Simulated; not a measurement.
The system is LiO.

```
CELL_PARAMETERS angstrom
2.67161 0.00000 0.00000
0.00000 2.67161 0.00000
0.00000 0.00000 2.13188
ATOMIC_POSITIONS crystal
O 0.50000 0.50000 0.50000
Li 0.00000 0.00000 0.00000
```

The cell comes from a database or a generator and needn't be the stable form of this composition.

Base run:

| Item | Value |
| --- | --- |
| Program | unnamed code |
| Functional | PBEsol |
| Potentials or basis | built-in PAW |
| Cutoff | 420 eV (not typed: the program's choice for these potentials) |
| k mesh | 10 × 10 × 12 |
| Occupations | fermi-dirac, width 0.05 eV |
| Spin | no spin polarisation |

Its results: band gap on the k mesh none (metal or under the smearing width); pressure -5.6 GPa.

Task: After a change of settings the same cell gave: band gap on the k mesh none (metal or under the smearing width); pressure 1.2 GPa. Which change was it?
A. functional from PBEsol to BLYP
B. functional from PBEsol to r2SCAN; cutoff from 420 eV (not typed: the program's choice for these potentials) to 500 eV (not typed: the program's choice for these potentials)
C. functional from PBEsol to LDA
D. functional from PBEsol to RPBE

Result: A.

BLYP binds less tightly than PBEsol, so the same cell stands under more pressure.

Caveats: an odd number of electrons without spin polarisation forces a metal; a magnetic or distorted state may lie lower; the PAW data sets come from PBE, with cores solved anew for the run's functional, which leaves a small shift of forces and pressure.

Run times: 7 timed runs behind this (inputs of 2 atoms) took 0.72 to 1.3 s of wall time each (median 0.9 s), on 2 threads of Intel Xeon 6975P-C (Granite Rapids). For example: LDA band structure, 0.72 s; PBEsol band structure, 0.76 s; BLYP band structure, 0.77 s; RPBE band structure, 0.9 s; PBE band structure, 0.96 s; r2SCAN band structure, 1.3 s. Each time covers all that its run computed. The hosts were shared, so the times are rough. The program was a development build.
